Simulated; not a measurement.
CaNi2:

```xyz
6
Lattice="0.0000 3.5627 3.5627 3.5627 0.0000 3.5627 3.5627 3.5627 0.0000" Properties=species:S:1:pos:R:3 pbc="T T T"
Ni    2.6720    2.6720    0.8907
Ni    2.6720    0.8907    2.6720
Ni    0.8907    2.6720    2.6720
Ni    0.8907    0.8907    0.8907
Ca    5.3440    5.3440    5.3440
Ca    3.5627    3.5627    3.5627
```

The cell is a database's computed one.

```yaml
Program: an electronic-structure code
Task: relaxation of cell and atoms
Functional: LDA
Potentials_or_basis: built-in PAW
Cutoff: "420 eV (not typed: the program's choice for these potentials)"
k_mesh: 7 × 7 × 7
Occupations: fermi-dirac, width 0.05 eV
Spin: collinear spin, ferromagnetic start
Starting_moments: "[1.0, 1.0, 1.0, 1.0, 0.0, 0.0] μB"
```

At the start: volume 15.07 Å³/atom.

Problem. Where does the relaxation end?

Solution. It ends after 5 steps and the volume is 14.06 Å³/atom (-6.7 %); space group Fd-3m (No. 227, to 0.05 Å); moment 0.00 μB per cell.

Step by step:
| step | energy change (eV) | largest force (eV/Å) | volume (Å³) |
| --- | --- | --- | --- |
| 1 | 0.0000 | 0.0000 | 90.44 |
| 2 | -0.1430 | 0.0000 | 85.07 |
| 3 | -0.1455 | 0.0000 | 84.25 |
| 4 | -0.1455 | 0.0000 | 84.34 |
| 5 | -0.1438 | 0.0000 | 84.34 |

Final structure:
```
Ni Ca
1.0
     0.00000    3.48076    3.48076
     3.48076    0.00000    3.48076
     3.48076    3.48076    0.00000
Ni Ca
4 2
Direct
  0.12500 0.12500 0.62500
  0.12500 0.62500 0.12500
  0.62500 0.12500 0.12500
  0.12500 0.12500 0.12500
  0.75000 0.75000 0.75000
  0.50000 0.50000 0.50000
```

Caveat: the plane-wave basis is chosen anew once the cell has moved, so the energies of steps on either side of that aren't comparable; the PAW data sets come from PBE, with cores solved anew for the run's functional, which leaves a small shift of forces and pressure; the starting moments weren't kept.

Time and hardware: the LDA cell relaxation behind this (6 atoms in its input) took 78 s on 2 threads of Intel Xeon at 2.5 GHz (Skylake/Cascade Lake), with a peak memory of 0.52 GiB. Launch command: `dft run input.yaml --threads 2 --pin off --max-ram 5632MiB --backend cpu --events-out ev --progress --plain --runs-dir out`. The host was shared, so the time is rough. The program was a development build.
